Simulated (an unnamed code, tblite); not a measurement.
CdCl2: GFN1-xTB, run from Python

These are simulated results from tblite 0.8.0, not measurements. The cell began as a measured structure and was relaxed with r2SCAN+rVV10 in plane waves (unnamed code). All runs are without spin polarisation.

It is trigonal, R-3m (No. 166); conventional cell a = 3.833 Å, c = 17.462 Å, 24.68 Å³ an atom. Cd has 6 Cl at 2.64 Å; Cl has 3 Cd at 2.64 Å.

tblite solves periodic systems at the zone centre alone, so the script builds a cluster of 3×3×1 conventional cells (81 atoms), which folds in a coarse mesh of k points.

The script, run.py:

```python
import json
from ase import Atoms
from ase.build import make_supercell
from ase.units import Bohr, GPa, Hartree
from tblite.interface import Calculator

atoms = Atoms(['Cd', 'Cl', 'Cl'],
              cell=[[1.916433, 1.106453, 5.820544], [-1.916433, 1.106453, 5.820544], [0.0, -2.212906, 5.820544]],
              scaled_positions=[[-0.0, -0.0, -0.0], [0.251128, 0.251128, 0.251128], [0.748872, 0.748872, 0.748872]],
              pbc=True)
cluster = make_supercell(atoms, [[3, -3, 0], [0, 3, -3], [1, 1, 1]])
calc = Calculator('GFN1-xTB', cluster.numbers, cluster.positions / Bohr, lattice=cluster.cell[:] / Bohr, periodic=cluster.pbc)
calc.set('temperature', 0.02 / Hartree)
calc.set('max-iter', 150)
res = calc.singlepoint()
levels = res.get('orbital-energies') * Hartree
nv = round(res.get('orbital-occupations').sum() / 2)
cells = len(cluster) // len(atoms)
out = {'energy_per_cell': res.get('energy') * Hartree / cells, 'homo': levels[nv - 1], 'lumo': levels[nv],
       'stress': (-res.get('virial') * Hartree / cluster.get_volume() / GPa).tolist(), 'charges': res.get('charges')[:len(atoms)].tolist(), 'electrons': 2 * nv / cells}
json.dump(out, open('results.json', 'w'))
for key, value in out.items():
    print(key, value)
```

Command: `python run.py`.

What it printed:

```
------------------------------------------------------------
  cycle        total energy    energy error   density error
------------------------------------------------------------
      1     -253.0994608383  -2.5266299E+02   5.2805503E-01
      2     -254.8035721001  -1.7041113E+00   2.4150374E-01
      3     -254.9150227035  -1.1145060E-01   1.8455109E-01
      4     -255.3821205582  -4.6709785E-01   1.2601392E-02
      5     -255.3896852375  -7.5646793E-03   3.8195277E-04
      6     -255.3896576314   2.7606123E-05   7.7936253E-04
      7     -255.3896858603  -2.8228955E-05   1.3660715E-05
      8     -255.3896858685  -8.1439566E-09   1.7461091E-06
------------------------------------------------------------

energy_per_cell -257.3891603262345
homo -14.505914759396923
lumo -11.50656000950698
stress [[-1.3352833747076283, -0.00022574373303234035, 1.9620058017458673e-06], [-0.00022574373303234336, -1.3355422251356162, 5.1100251261729515e-06], [1.9620058018116822e-06, 5.110025126180873e-06, -3.608231554532702]]
charges [0.3607451186050713, -0.1803674999097987, -0.18038043557902544]
electrons 16.0
```

The cycle table is in hartree for the whole cluster, and the lines after it are in eV (the energy for one cell). The printed stress is in GPa and positive in compression, and the pressure is its mean diagonal.

GFN1-xTB gives a gap of 3.00 eV. On the same cell, plane-wave PBE (unnamed code, 8×8×8 k points and the special points) gives a gap of 3.52 eV and r2SCAN a gap of 4.16 eV; on shared hosts these took about 6 and 16 core-seconds on the 3-atom cell. Semilocal gaps usually lie below measured ones. xTB was fitted to molecules, so gaps, charges and pressures of solids can be far off, and the gap also depends on the size of the cluster.

The same script was run on cells scaled at fixed shape and fractional coordinates:

```json
{"volume (Å³/atom)": "21.72", "energy (meV/atom)": "1.8", "pressure (GPa, positive in compression)": "2.84", "gap (eV)": "3.53"}
{"volume (Å³/atom)": "23.20", "energy (meV/atom)": "-10.4", "pressure (GPa, positive in compression)": "-0.03", "gap (eV)": "3.25"}
{"volume (Å³/atom)": "24.68", "energy (meV/atom)": "0.0", "pressure (GPa, positive in compression)": "-2.09", "gap (eV)": "3.00"}
{"volume (Å³/atom)": "26.17", "energy (meV/atom)": "26.7", "pressure (GPa, positive in compression)": "-3.59", "gap (eV)": "2.77"}
{"volume (Å³/atom)": "27.65", "energy (meV/atom)": "65.2", "pressure (GPa, positive in compression)": "-4.69", "gap (eV)": "2.57"}
```

A Birch-Murnaghan fit puts the minimum at 23.18 Å³/atom, 6.1 % below the given cell, with a bulk modulus of 37.9 GPa at fixed shape.

xTB was fitted mostly to molecules, and a small cluster samples few k points, so gaps, pressures and kinks along a curve can be far from a solid's.

The runs are scalar-relativistic, without spin-orbit coupling.
